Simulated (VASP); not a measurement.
# LiBr (P6_3mc) in VASP: a series of runs

One crystal, LiBr, is run at these levels: PBE; tasks: single point, relaxation of cell and atoms.

Everything below comes from runs of VASP 6.6.1. Logs are shortened: lines on timing, memory, paths and dates and some standing lists are left out, and cuts for length are marked.

## (1) Starting point

The structure is hexagonal, space group P6_3mc (No. 186). The conventional cell has a = 4.189 Å, b = 4.189 Å, c = 6.750 Å, α = 90.00°, β = 90.00°, γ = 120.00°. Li (site symmetry 3m) is surrounded by 4 Br at 2.55 to 2.56 Å. Br (site symmetry 3m) is surrounded by 4 Li at 2.55 to 2.56 Å.

The cell comes from a database or a generator and needn't be the stable form of this composition.

## (2) Single point, PBE

Input file INCAR:

```
PREC = Accurate ; ENCUT = 520
EDIFF = 1E-6 ; ISMEAR = 0
SIGMA = 0.02 ; LREAL = False
LASPH = True ; NELM = 100
ALGO = Normal ; ISIF = 2
LWAVE = False ; LCHARG = False
GGA = PE ; NBANDS = 18
```

Input file KPOINTS:

```
Automatic mesh
0
Gamma
  6 6 4
```

Input file POSCAR:

```
LiBr
1.0
    4.1891527692      0.0000000000      0.0000000000
   -2.0945763846      3.6279127184      0.0000000000
    0.0000000000      0.0000000000      6.7504073756
Li Br
2 2
Direct
    0.6666666667      0.3333333333      0.8770560373
    0.3333333333      0.6666666667      0.3770560373
    0.6666666667      0.3333333333      0.4979419477
    0.3333333333      0.6666666667      0.9979419477
```

Potentials or basis: VASP PAW PBE potentials, release 64 (Li_sv, Br).

Run with:

```bash
$ cat potpaw_PBE.64/Li_sv/POTCAR potpaw_PBE.64/Br/POTCAR > POTCAR
$ mpirun -np 1 vasp_std > vasp.out
```

OUTCAR:

```text
PREC = Accurate
   ENCUT = 520
   EDIFF = 1E-6
   ISMEAR = 0
   LREAL = False
   LASPH = True
   NELM = 100
   ISIF = 2
   GGA = PE

 ion  position               nearest neighbor table
   1  0.667  0.333  0.877-   4 2.55   4 2.55   4 2.55   3 2.56
   2  0.333  0.667  0.377-   3 2.55   3 2.55   3 2.55   4 2.56
   3  0.667  0.333  0.498-   2 2.55   2 2.55   2 2.55   1 2.56
   4  0.333  0.667  0.998-   1 2.55   1 2.55   1 2.55   2 2.56

  LATTYP: Found a hexagonal cell.
 ALAT       =     4.1891527692
 C/A-ratio  =     1.6114015763

  Lattice vectors:

 A1 = (   4.1891527692,   0.0000000000,   0.0000000000)
 A2 = (  -2.0945763846,   3.6279127184,   0.0000000000)
 A3 = (   0.0000000000,   0.0000000000,   6.7504073756)

Analysis of symmetry for initial positions (statically):
=====================================================================
 Subroutine PRICEL returns:
 Original cell was already a primitive cell.

 Routine SETGRP: Setting up the symmetry group for a
 hexagonal supercell.

 Subroutine GETGRP returns: Found 12 space group operations
 (whereof  6 operations were pure point group operations)
 out of a pool of 24 trial point group operations.

The static configuration has the point symmetry C_3v.
 The point group associated with its full space group is C_6v.

Analysis of symmetry for dynamics (positions and initial velocities):
=====================================================================
 Subroutine PRICEL returns:
 Original cell was already a primitive cell.

 Routine SETGRP: Setting up the symmetry group for a
 hexagonal supercell.

 Subroutine GETGRP returns: Found 12 space group operations
 (whereof  6 operations were pure point group operations)
 out of a pool of 24 trial point group operations.

The dynamic configuration has the point symmetry C_3v.
 The point group associated with its full space group is C_6v.

 Subroutine INISYM returns: Found 12 space group operations
 (whereof  6 operations are pure point group operations),
 and found     1 'primitive' translations

----------------------------------------------------------------------------------------

                                     Primitive cell

  volume of cell :     102.5919

  direct lattice vectors                    reciprocal lattice vectors
     4.189152769  0.000000000  0.000000000     0.238711753  0.137820295  0.000000000
    -2.094576385  3.627912718  0.000000000     0.000000000  0.275640589  0.000000000
     0.000000000  0.000000000  6.750407376     0.000000000  0.000000000  0.148139208

  length of vectors
     4.189152769  4.189152769  6.750407376     0.275640589  0.275640589  0.148139208

  position of ions in fractional coordinates (direct lattice)
     0.666666667  0.333333333  0.877056037
     0.333333333  0.666666667  0.377056037
     0.666666667  0.333333333  0.497941948
     0.333333333  0.666666667  0.997941948

  ion indices of the primitive-cell ions
   primitive index   ion index
                 1           1
                 2           2
                 3           3
                 4           4

----------------------------------------------------------------------------------------

 KPOINTS: Automatic mesh

Automatic generation of k-mesh.
 Grid dimensions read from file:
 generate k-points for:    6    6    4

 Generating k-lattice:

  Cartesian coordinates                     Fractional coordinates (reciprocal lattice)
     0.039785292  0.022970049  0.000000000     0.166666667  0.000000000  0.000000000
     0.000000000  0.045940098  0.000000000     0.000000000  0.166666667  0.000000000
     0.000000000  0.000000000  0.037034802     0.000000000  0.000000000  0.250000000

  Length of vectors
     0.045940098  0.045940098  0.037034802

  Shift w.r.t. Gamma in fractional coordinates (k-lattice)
     0.000000000  0.000000000  0.000000000

 Subroutine IBZKPT returns following result:
 ===========================================

 Found     21 irreducible k-points:

 Following reciprocal coordinates:
            Coordinates               Weight
  0.000000  0.000000  0.000000      1.000000
  0.166667  0.000000  0.000000      6.000000
  0.333333  0.000000  0.000000      6.000000
  0.500000  0.000000  0.000000      3.000000
  0.166667  0.166667  0.000000      6.000000
  0.333333  0.166667  0.000000     12.000000
[... 13 lines left out ...]
  0.333333  0.166667  0.500000     12.000000
  0.333333  0.333333  0.500000      2.000000
   k-points           NKPTS =     21   k-points in BZ     NKDIM =     21   number of bands    NBANDS=     18
   number of dos      NEDOS =    301   number of ions     NIONS =      4
   total plane-waves  NPLWV =  51200
   dimension x,y,z NGX =    32 NGY =   32 NGZ =   50
   dimension x,y,z NGXF=    64 NGYF=   64 NGZF=  100
   ions per type =               2   2
   NGX,Y,Z   is equivalent  to a cutoff of  12.70, 12.70, 12.31 a.u.
   NGXF,Y,Z  is equivalent  to a cutoff of  25.40, 25.40, 24.63 a.u.
 SYSTEM =  unknown system
   PREC   = accura    normal or accurate (medium, high low for compatibility)
   ISTART =      0    job   : 0-new  1-cont  2-samecut
   ICHARG =      2    charge: 1-file 2-atom 10-const
   ISPIN  =      1    spin polarized calculation?
   LNONCOLLINEAR =      F non collinear calculations
   LSORBIT =      F    spin-orbit coupling
   LASPH  =      T    aspherical Exc in radial PAW
   ENCUT  =  520.0 eV  38.22 Ry    6.18 a.u.   7.79  7.79 12.55*2*pi/ulx,y,z
   NELM   =    100;   NELMIN=  2; NELMDL= -5     # of ELM steps
   EDIFF  = 0.1E-05   stopping-criterion for ELM
   LREAL  =      F    real-space projection
   EDIFFG = 0.1E-04   stopping-criterion for IOM
   NSW    =      0    number of steps for IOM
   IBRION =     -1    ionic relax: 0-MD 1-quasi-New 2-CG
   NFREE  =      0    steps in history (QN), initial steepest desc. (CG)
   ISIF   =      2    stress and relaxation
   ISYM   =      2    0-nonsym 1-usesym 2-fastsym
   POTIM  = 0.5000    time-step for ionic-motion
   TEBEG  =    0.0;   TEEND  =   0.0 temperature during run
   PSTRESS=    0.0 pullay stress
   NELECT =      20.0000    total number of electrons
   NUPDOWN=      -1.0000    fix difference up-down
   EMIN   =  10.00;   EMAX   =-10.00  energy-range for DOS
   EFERMI =   0.00;   METHOD = LEGACY
   ISMEAR =     0;   SIGMA  =   0.02  broadening in eV -4-tet -1-fermi 0-gaus
   EFERMI_NEDOS =   21; number of points for ismear=-14 and -15
   IALGO  =     38    algorithm
   IMIX   =      4    mixing-type and parameters
     AMIX     =   0.40;   BMIX     =  1.00
     AMIX_MAG =   1.60;   BMIX_MAG =  1.00
  volume/ion in A,a.u.               =      25.65       173.08
  Fermi-wavevector in a.u.,A,eV,Ry     =   0.949250  1.793822 12.259871  0.901075
  Thomas-Fermi vector in A             =   2.077515
   LORBIT       =      0    0 simple, 1 ext, 2 COOP (PROOUT), +10 PAW based schemes
   GGA     = PE    functional components
   LHFCALC =     F    Hartree Fock is set to
   AEXX    =    0.0000 exact exchange contribution
   IVDW    =     0    specifies the selected vdW correction
   LEPSILON=     F    determine dielectric tensor
   LRPA    =     F    only Hartree local field effects (RPA)
 non-spin polarized calculation
 Gauss-broadening in eV      SIGMA  =   0.02
  energy-cutoff  :      520.00
  volume of cell :      102.59
 maximum number of plane-waves:      2802
 NGX is ok and might be reduce to    32
   NGX = 15   NGY = 15   NGZ = 25

 number of electron      19.9999999 magnetization

 Free energy of the ion-electron system (eV)
  ---------------------------------------------------
  ext. energy  EPLUGINS =         0.00000000
  ---------------------------------------------------
  free energy    TOTEN  =       -13.40253752 eV

  energy without entropy =      -13.40253752  energy(sigma->0) =      -13.40253752

 E-fermi :  -1.1733     XC(G=0):  -7.3822

 val. band max:       -1.3494869375   @ k =   0.0000   0.0000   0.0000
 cond. band min:       3.5726544866   @ k =   0.0000   0.0000   0.0000
 fundamental gap:      4.9221414241
 Fermi energy:        -1.1733055813

 k-point     1 :       0.0000    0.0000    0.0000
  band No.  band energies     occupation
      1     -45.1264      2.00000
      2     -45.1259      2.00000
      3     -14.1713      2.00000
      4     -13.9280      2.00000
      5      -3.4031      2.00000
      6      -1.7292      2.00000
[... 10 lines left out ...]
     17       8.1837      0.00000
     18       8.7369      0.00000

 k-point     2 :       0.1667    0.0000    0.0000
  band No.  band energies     occupation
      1     -45.1263      2.00000
      2     -45.1258      2.00000
      3     -14.1230      2.00000
      4     -13.9070      2.00000
      5      -3.2624      2.00000
      6      -2.1425      2.00000
[... 10 lines left out ...]
     17       8.4113      0.00000
     18       8.7104      0.00000

 k-point     3 :       0.3333    0.0000    0.0000
  band No.  band energies     occupation
      1     -45.1261      2.00000
      2     -45.1257      2.00000
      3     -14.0146      2.00000
      4     -13.8730      2.00000
      5      -2.9936      2.00000
      6      -2.7752      2.00000
[... 10 lines left out ...]
     17       8.8995      0.00000
     18       9.5428      0.00000

 k-point     4 :       0.5000    0.0000    0.0000
  band No.  band energies     occupation
      1     -45.1259      2.00000
      2     -45.1257      2.00000
      3     -13.9457      2.00000
      4     -13.8687      2.00000
      5      -3.2380      2.00000
      6      -2.7895      2.00000
[... 312 lines left out ...]
      4     -13.9637      2.00000
      5      -2.8071      2.00000
      6      -2.8071      2.00000
[... 10 lines left out ...]
     17       8.6804      0.00000
     18       8.6804      0.00000

 k-point    20 :       0.3333    0.1667    0.5000
  band No.  band energies     occupation
      1     -45.1258      2.00000
      2     -45.1258      2.00000
      3     -13.9077      2.00000
      4     -13.9077      2.00000
      5      -3.0770      2.00000
      6      -3.0770      2.00000
[... 10 lines left out ...]
     17       9.3518      0.00000
     18       9.3518      0.00000

 k-point    21 :       0.3333    0.3333    0.5000
  band No.  band energies     occupation
      1     -45.1258      2.00000
      2     -45.1258      2.00000
      3     -13.8888      2.00000
      4     -13.8888      2.00000
      5      -2.9080      2.00000
      6      -2.9080      2.00000
[... 10 lines left out ...]
     17       9.6194      0.00000
     18       9.6194      0.00000

------------------------ aborting loop because EDIFF is reached ----------------------------------------

  FORCE on cell =-STRESS in cart. coord.  units (eV):
  Direction    XX          YY          ZZ          XY          YZ          ZX
  --------------------------------------------------------------------------------------
  -------------------------------------------------------------------------------------
  Total       -0.0065201     -0.0065201     -0.0264356      0.0000000      0.0000000      0.0000000
  in kB       -0.1018238     -0.1018238     -0.4128448      0.0000000      0.0000000      0.0000000
  external PRESSURE =      -0.2054975 kB  Pullay stress =       0.0000000 kB

 VOLUME and BASIS-vectors are now :
 -----------------------------------------------------------------------------
  energy-cutoff  :      520.00
  volume of cell :      102.59
      direct lattice vectors                 reciprocal lattice vectors
     4.189152769  0.000000000  0.000000000     0.238711753  0.137820295  0.000000000
    -2.094576385  3.627912718  0.000000000     0.000000000  0.275640589  0.000000000
     0.000000000  0.000000000  6.750407376     0.000000000  0.000000000  0.148139208

 POSITION                                       TOTAL-FORCE (eV/Angst)
 -----------------------------------------------------------------------------------
      2.09458      1.20930      5.92049        -0.000000      0.000000      0.000262
     -0.00000      2.41861      2.54528         0.000000     -0.000000      0.000262
      2.09458      1.20930      3.36131        -0.000000      0.000000     -0.000262
     -0.00000      2.41861      6.73651         0.000000     -0.000000     -0.000262
 -----------------------------------------------------------------------------------
    total drift:                               -0.000000     -0.000001      0.000010

  FREE ENERGIE OF THE ION-ELECTRON SYSTEM (eV)
  ---------------------------------------------------
  free  energy   TOTEN  =       -13.4025375203 eV

  energy  without entropy=      -13.4025375203  energy(sigma->0) =      -13.40253752
```

Run time: 21 s. Hardware: 1 thread of AMD EPYC 9R14 (Zen 4), shared host; peak memory 0.18 GiB.

What came out:

```
Free energy            : -13.4025 eV
Band gap on the k mesh : 4.92 eV, direct
```

Caveat: the cutoff is under 1.25 times the usual one of these potentials, so pressure, stress and relaxed cells hold a basis-set (Pulay) error. A k mesh can miss the band edges.

[end of part 1 of 2]
